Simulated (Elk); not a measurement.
Te2Pt (Moncheite) under changes of volume

One of the cells (24.143 Å³/atom); the others are scaled copies at fixed shape and fractional positions:

```
Pt Te
1.0
     4.01000    0.00000    0.00000
    -2.00500    3.47276    0.00000
     0.00000    0.00000    5.20100
Pt Te
1 2
Direct
  0.00000 0.00000 0.00000
  0.66667 0.33333 0.75000
  0.33333 0.66667 0.25000
```

* Program: Elk 11.2.3 (patched build)
* Functional: PBEsol
* Potentials or basis: APW+lo converged
* rgkmax: 10
* k mesh: 8 × 8 × 5
* Occupations: fermi-dirac, width 0.05 eV
* Spin: no spin polarisation

```tsv
volume (Å³/atom)	energy over the lowest point (meV/atom)	largest force (eV/Å)
22.694	86.58	1.615
23.177	52.13	1.309
23.660	?	?
24.143	10.81	0.772
24.626	2.06	0.537
25.108	0.00	0.321
25.591	3.97	0.123
```

Question: What does the run at 23.660 Å³/atom give?

Answer: Energy over the lowest point 27.25 meV/atom; largest force 1.029 eV/Å.

Worked out: A Birch-Murnaghan fit of order 3 (a polynomial in V^(-2/3)) to the other rows has its minimum at 25.02 Å³/atom with B0 = V·E''(V) = 106 GPa and B' = 5.0 at fixed shape and positions, which overstates the stiffness. It gives 27.22 meV/atom at 23.660 Å³/atom, against the run's 27.25.

Energies are extrapolated to zero smearing.

Caveats: forces at this basis size can be off by some per cent; some core charge leaks from the spheres; forces of over 1 eV/Å show positions far from the minimum, so gaps and moduli don't describe the material at rest (some runs).

Run times: 7 timed runs behind this (PBEsol equation of state; inputs of 3 atoms) took 55 to 65 s of wall time each (median 59 s), on 8 threads of Intel Xeon 6975P-C (Granite Rapids). Launch command: `OMP_NUM_THREADS=8 elk`. The hosts were shared with other jobs, which can slow a run.
